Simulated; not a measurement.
CaF2 under strains and displacements

All numbers below come from DFT PBE, scalar-relativistic, plane waves, PAW.

Plane waves to 420 eV, a k mesh through Γ of 8×8×8 on the computed 3-atom cell and Gaussian smearing (0.02 eV); no spin polarisation.

Reference cell:

```yaml
crystal:
  lattice:
    - [0.00000, 2.73125, 2.73125]
    - [2.73125, 0.00000, 2.73125]
    - [2.73125, 2.73125, 0.00000]
  atoms:
    - { symbol: Ca, position: [0.00000, 0.00000, 0.00000] }
    - { symbol: F, position: [0.25000, 0.25000, 0.25000] }
    - { symbol: F, position: [0.75000, 0.75000, 0.75000] }
```

Each variant moves atoms of this cell by the vectors given, if any (Å), and then applies a symmetric strain (tensor components, Cartesian axes). The reference cell isn't relaxed at this level. Energies are per atom at zero smearing, counted from the lowest variant. Pressure is positive in compression.

1. strain (xx yy zz yz xz xy, %) -1.65 -1.65 -1.65 0.00 0.00 0.00
2. strain (xx yy zz yz xz xy, %) 1.94 0.57 4.26 0.05 1.36 -1.97; moves: Ca1 (0.064, -0.020, -0.037); F2 (-0.032, -0.016, 0.036); F3 (-0.032, 0.036, 0.002)
3. strain (xx yy zz yz xz xy, %) 1.15 1.15 1.15 0.00 0.00 0.00
4. strain (xx yy zz yz xz xy, %) 2.93 2.93 2.93 0.00 0.00 0.00
5. strain (xx yy zz yz xz xy, %) -2.84 -2.84 -2.84 -6.00 -6.00 6.00; moves: Ca1 (0.159, 0.159, -0.159); F2 (0.031, 0.031, -0.031); F3 (-0.190, -0.190, 0.190)
6. strain (xx yy zz yz xz xy, %) -1.80 1.75 1.28 -0.48 3.00 1.59; moves: Ca1 (-0.015, 0.134, 0.138); F2 (0.031, -0.138, -0.054); F3 (-0.016, 0.003, -0.084)
7. strain (xx yy zz yz xz xy, %) -1.52 -1.52 -1.52 0.00 0.00 0.00

```
variant  ΔE (meV/atom) P (GPa) largest force (eV/Å) gap on mesh (eV) space group
      1           20.8     7.04                  0.00              7.60        Fm-3m
      2           18.4    -2.35                  0.35              6.79           P1
      3            0.0    -0.60                  0.00              7.10        Fm-3m
      4           11.4    -4.07                  0.00              6.80        Fm-3m
      5          442.4    25.28                  4.79              7.50          R3m
      6           83.6     4.82                  1.54              7.01           P1
      7           18.6     6.61                  0.00              7.58        Fm-3m
```

Time and hardware: 7 timed runs behind this (PBE single point; inputs of 3 atoms) took 0.6 to 8.1 s of wall time each (median 0.77 s), on one thread (processor not recorded). Launch command: `dft run input.yaml --threads 1 --pin off --max-ram 1331MiB --backend cpu --events-out ev --progress --plain --runs-dir out`. The program was a development build.
